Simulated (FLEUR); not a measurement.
# TaRu (P4/mmm) in FLEUR: further runs, part 2 of 2

FLEUR MaX-R8.1 (later development tree). The steps go on from the part before.

## (3) Equation of state, r2SCAN, 14.85 Å³/atom (volume scaled by 0.94)

Changes to inp.xml since step 2:

```diff
@@ -6,3 +6,3 @@
    <calculationSetup>
-      <cutoffs Kmax="4.19" Gmax="13.0" GmaxXC="13.0" numbands="0"/>
+      <cutoffs Kmax="4.32" Gmax="13.4" GmaxXC="13.4" numbands="0"/>
       <scfLoop itmax="80" minDistance="0.0001" maxIterBroyd="30" imix="Anderson" alpha="0.05" precondParam="0.0" spinf="2.0" sdNocoIR="T"/>
@@ -27,3 +27,3 @@
       <xi:include xmlns:xi="http://www.w3.org/2001/XInclude" href="sym.xml"> </xi:include>
-      <bulkLattice scale="1.0">
+      <bulkLattice scale="0.9795861087">
          <bravaisMatrix>
@@ -37,3 +37,3 @@
       <species name="Tantalum (Ta)" element="Ta" atomicNumber="73">
-         <mtSphere radius="2.46" gridPoints="813" logIncrement="0.016"/>
+         <mtSphere radius="2.39" gridPoints="813" logIncrement="0.016"/>
          <atomicCutoffs lmax="10" lnonsphr="10"/>
@@ -52,3 +52,3 @@
       <species name="Ruthenium (Ru)" element="Ru" atomicNumber="44">
-         <mtSphere radius="2.34" gridPoints="773" logIncrement="0.016"/>
+         <mtSphere radius="2.27" gridPoints="773" logIncrement="0.016"/>
          <atomicCutoffs lmax="9" lnonsphr="9"/>
```

Potentials or basis: all-electron, FLAPW.

Command:

```console
$ inpgen -f crystal.txt -profile fastHighL
$ # inp.xml edited to the form shown
$ fleur_MPI
```

It took 78 s on 1 thread of Arm Neoverse V2, shared host; peak memory 0.1 GiB.

Results (log left out):

| Quantity | Value |
| --- | --- |
| Free energy | -548496.7425 eV |
| Band gap on the k mesh | none (metal or under the smearing width) |
| Valence electrons inside the program's atomic spheres | Ta 24.54; Ru 14.09 (radii Ta 2.39, Ru 2.27 bohr) |

Caveat: the meta-GGA is that of a development version, with a GGA for the radial functions and cores and without core tails.

## (4) Equation of state, r2SCAN, 15.16 Å³/atom (volume scaled by 0.96)

Changes to inp.xml since step 3:

```diff
@@ -27,3 +27,3 @@
       <xi:include xmlns:xi="http://www.w3.org/2001/XInclude" href="sym.xml"> </xi:include>
-      <bulkLattice scale="0.9795861087">
+      <bulkLattice scale="0.9864848297">
          <bravaisMatrix>
```

Command:

```console
$ inpgen -f crystal.txt -profile fastHighL
$ # inp.xml edited to the form shown
$ fleur_MPI
```

It took 75 s on 1 thread of Arm Neoverse V2, shared host; peak memory 0.1 GiB.

The run converged. Its results:

```yaml
Free_energy: -548496.7979 eV
Band_gap_on_the_k_mesh: none (metal or under the smearing width)
Valence_electrons_inside_the_program's_atomic_spheres: Ta 24.49; Ru 14.06 (radii Ta 2.39, Ru 2.27 bohr)
```

Caveat: the meta-GGA is that of a development version, with a GGA for the radial functions and cores and without core tails.

## (5) Equation of state, r2SCAN, 15.79 Å³/atom

Changes to inp.xml since step 4:

```diff
@@ -27,3 +27,3 @@
       <xi:include xmlns:xi="http://www.w3.org/2001/XInclude" href="sym.xml"> </xi:include>
-      <bulkLattice scale="0.9864848297">
+      <bulkLattice scale="1.0000000000">
          <bravaisMatrix>
```

Command:

```console
$ inpgen -f crystal.txt -profile fastHighL
$ # inp.xml edited to the form shown
$ fleur_MPI
```

Wall time 78 s (1 thread of Arm Neoverse V2, shared host); peak memory 0.1 GiB.

Results (log left out):

* Free energy: -548496.8347 eV
* Band gap on the k mesh: none (metal or under the smearing width)
* Valence electrons inside the program's atomic spheres: Ta 24.41; Ru 14.00 (radii Ta 2.39, Ru 2.27 bohr)

Caveat: the meta-GGA is that of a development version, with a GGA for the radial functions and cores and without core tails.

## (6) Equation of state, r2SCAN, 16.43 Å³/atom (volume scaled by 1.04)

Changes to inp.xml since step 5:

```diff
@@ -27,3 +27,3 @@
       <xi:include xmlns:xi="http://www.w3.org/2001/XInclude" href="sym.xml"> </xi:include>
-      <bulkLattice scale="1.0000000000">
+      <bulkLattice scale="1.0131594038">
          <bravaisMatrix>
```

Potentials or basis: all-electron, FLAPW.

Command:

```console
$ inpgen -f crystal.txt -profile fastHighL
$ # inp.xml edited to the form shown
$ fleur_MPI
```

Wall time 81 s (1 thread of Arm Neoverse V2, shared host); peak memory 0.1 GiB.

It converged, with:

* Free energy: -548496.7879 eV
* Band gap on the k mesh: none (metal or under the smearing width)
* Valence electrons inside the program's atomic spheres: Ta 24.34; Ru 13.94 (radii Ta 2.39, Ru 2.27 bohr)

Caveat: the meta-GGA is that of a development version, with a GGA for the radial functions and cores and without core tails.

## (7) Equation of state, r2SCAN, 16.74 Å³/atom (volume scaled by 1.06)

Changes to inp.xml since step 6:

```diff
@@ -27,3 +27,3 @@
       <xi:include xmlns:xi="http://www.w3.org/2001/XInclude" href="sym.xml"> </xi:include>
-      <bulkLattice scale="1.0131594038">
+      <bulkLattice scale="1.0196128224">
          <bravaisMatrix>
```

Command:

```console
$ inpgen -f crystal.txt -profile fastHighL
$ # inp.xml edited to the form shown
$ fleur_MPI
```

Run time: 83 s. Hardware: 1 thread of Arm Neoverse V2, shared host; peak memory 0.1 GiB.

It converged, with:

| Quantity | Value |
| --- | --- |
| Free energy | -548496.7383 eV |
| Band gap on the k mesh | none (metal or under the smearing width) |
| Valence electrons inside the program's atomic spheres | Ta 24.31; Ru 13.92 (radii Ta 2.39, Ru 2.27 bohr) |

Caveat: the meta-GGA is that of a development version, with a GGA for the radial functions and cores and without core tails.

## (8) Equation of state, r2SCAN

Potentials or basis: all-electron, FLAPW.

No new run: the results of the series are fitted here.

What came out:

* Equilibrium volume: 15.74 Å³/atom
* Bulk modulus at fixed shape and positions: 267 GPa

Energy against volume, from the lowest point:
```
volume (Å³/atom)  energy (meV/atom)
          14.846              46.08
          15.162              18.39
          15.794               0.00
          16.426              23.36
          16.742              48.15
```

Caveat: the meta-GGA is that of a development version, with a GGA for the radial functions and cores and without core tails; the cell was scaled at fixed shape and fractional positions, which overstates the stiffness of a crystal with free parameters, most of all of layers and chains. The run has no spin-orbit coupling, so splittings on Ta are missing.
